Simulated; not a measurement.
## AgCl (Chlorargyrite): the effect of functional

Crystal: AgCl (Chlorargyrite).

```
Ag Cl
1.0
     0.00000    2.67917    2.67917
     2.67917    0.00000    2.67917
     2.67917    2.67917    0.00000
Ag Cl
1 1
Direct
  0.00000 0.00000 0.00000
  0.50000 0.50000 0.50000
```

The cell isn't the ideal one: volume scaled by 0.94.

Alike in all runs:

| Property | Result |
| --- | --- |
| Program | unnamed code |
| Task | single point |
| Potentials or basis | all-electron LAPW, scalar-relativistic |
| Cutoff | 226 eV (chosen from the basis error) |
| Basis error allowed | 0.001 eV/atom |
| k mesh | 8 × 8 × 8 |
| Occupations | fermi-dirac, width 0.05 eV |
| Spin | no spin polarisation |

Q: One run gave: gap on the mesh 0.63 eV; pressure -0.1 GPa. Which functional did it use?
A. LDA
B. PBEsol
C. r2SCAN

A: A.

```csv
functional,gap on the mesh (eV),pressure (GPa)
LDA,0.63,-0.1
PBEsol,0.73,3.2
r2SCAN,1.50,6.8
```

A k mesh can miss the band edges.

Wall times with 2 atoms in the input: LDA single point, 11 s; PBEsol single point, 14 s; r2SCAN single point, 19 s. They ran on one thread of AMD EPYC 7R43 (Zen 3). Each time covers all that its run computed. The hosts were shared with other jobs. The program was a development build.
